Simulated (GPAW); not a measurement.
The system is TiB2.

```
Ti B
1.0
     3.02920    0.00000    0.00000
    -1.51460    2.62336    0.00000
     0.00000    0.00000    3.22840
Ti B
1 2
Direct
  0.00000 0.00000 0.00000
  0.66667 0.33333 0.50000
  0.33333 0.66667 0.50000
```

- Program: GPAW 26.7.0
- Task: relaxation of cell and atoms
- Functional: PBEsol
- Potentials or basis: PAW data sets generated in the run's folder for this functional
- Cutoff: 800 eV
- Basis: pw
- k mesh: 7 × 7 × 6
- Occupations: fermi-dirac, width 0.05 eV
- Spin: no spin polarisation

At the start: pressure -4.6 GPa; volume 8.55 Å³/atom.

Q: How do energy, volume and symmetry change on relaxing?

A: Over 5 steps the energy falls by 2.6 meV/atom and the volume is 8.39 Å³/atom (-1.9 %); space group P6/mmm (No. 191, to 0.05 Å).

Step by step:
```csv
step,energy change (eV),largest force (eV/Å),pressure (GPa),volume (Å³)
1,0.0000,0.0000,-4.65,25.66
2,-0.0024,0.0000,-3.79,25.56
3,-0.0070,0.0000,0.44,25.14
4,-0.0071,0.0000,0.36,25.14
5,-0.0077,0.0000,0.00,25.16
```

Final structure:
```cif
data_structure
_symmetry_space_group_name_H-M 'P 1'
_symmetry_Int_Tables_number 1
_cell_length_a 3.0202
_cell_length_b 3.0202
_cell_length_c 3.1854
_cell_angle_alpha 90.000
_cell_angle_beta 90.000
_cell_angle_gamma 120.000
_cell_volume 25.16
loop_
_atom_site_label
_atom_site_type_symbol
_atom_site_fract_x
_atom_site_fract_y
_atom_site_fract_z
_atom_site_occupancy
Ti1 Ti 0.00000 0.00000 0.00000 1
B1 B 0.66667 0.33333 0.50000 1
B2 B 0.33333 0.66667 0.50000 1
```

Caveat: the real-space grid changes only in steps as the cell moves.

Cost: the PBEsol cell relaxation behind this (3 atoms in its input) took 52 s of wall time on one thread of Arm Neoverse V2. The host was shared with other jobs, which can slow a run.
